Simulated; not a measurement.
## Generalised stacking fault in CaF2

The calculation used DFT r2SCAN, scalar-relativistic, plane waves, PAW. The runs took a 500 eV cutoff, a Γ-centred 7×7×3 mesh and Gaussian smearing (0.05 eV). No spin polarisation. Energies are free energies at this smearing, counted from the undisturbed cell; pressure is positive in compression.

The undisturbed cell (as given, not relaxed at this level; it stands at -1.1 GPa):

```
Ca F
1.0
     2.73125   -2.73125    0.00000
     2.73125    0.00000   -2.73125
     5.46250    5.46250    5.46250
Ca F
3 6
Cartesian
  4.5522 -0.9103 -0.9103
  4.5522 4.5522 4.5522
  4.5522 1.8209 1.8209
  5.9178 0.4553 0.4553
  0.4553 0.4553 0.4553
  5.9178 3.1865 3.1865
  8.6490 3.1865 3.1865
  3.1865 3.1865 3.1865
  3.1865 0.4553 0.4553
```

The cut lies on the cell's a–b face, a (1 1 1) plane (indices in the standard cell, whose axes needn't be the Cartesian ones shown) of area 12.92 Å², between layers 1.58 Å apart. Vector c is tilted by f times 1·a + 1·b (length 6.690 Å) with the atoms' Cartesian places fixed: one unrelaxed fault a cell.

```
     f  γ (mJ/m²) shear traction, the slope of γ along the slip (GPa) gap on the mesh (eV)
0.0000          0                                                  0.0                  7.99
0.0833        289                                                  9.3                  7.75
0.1667          ?                                                    ?                  7.32
0.2500       1297                                                  4.1                  7.22
0.3333       1377                                                  0.0                  7.36
0.4167       1518                                                  7.8                  6.86
0.5000       2593                                                 33.7                  5.53
0.5833       5227                                                 54.0                  3.51
0.6667       7104                                                  0.0                  2.31
0.7500       5133                                                -58.6                  3.57
0.8333          ?                                                -43.9                     ?
0.9167        420                                                    ?                     ?
```

Question: Give the withheld values.

Answer: γ (mJ/m²) at f = 0.1667: 880; shear traction, the slope of γ along the slip (GPa) at f = 0.1667: 10.3; γ (mJ/m²) at f = 0.8333: 2065; gap on the mesh (eV) at f = 0.8333: 5.87; shear traction, the slope of γ along the slip (GPa) at f = 0.9167: -16.6; gap on the mesh (eV) at f = 0.9167: 7.45.

Cost: 12 runs of about 4.3 core-minutes in all, on Oxide Virtual Turin-like Processor (Zen 5) (shared hosts).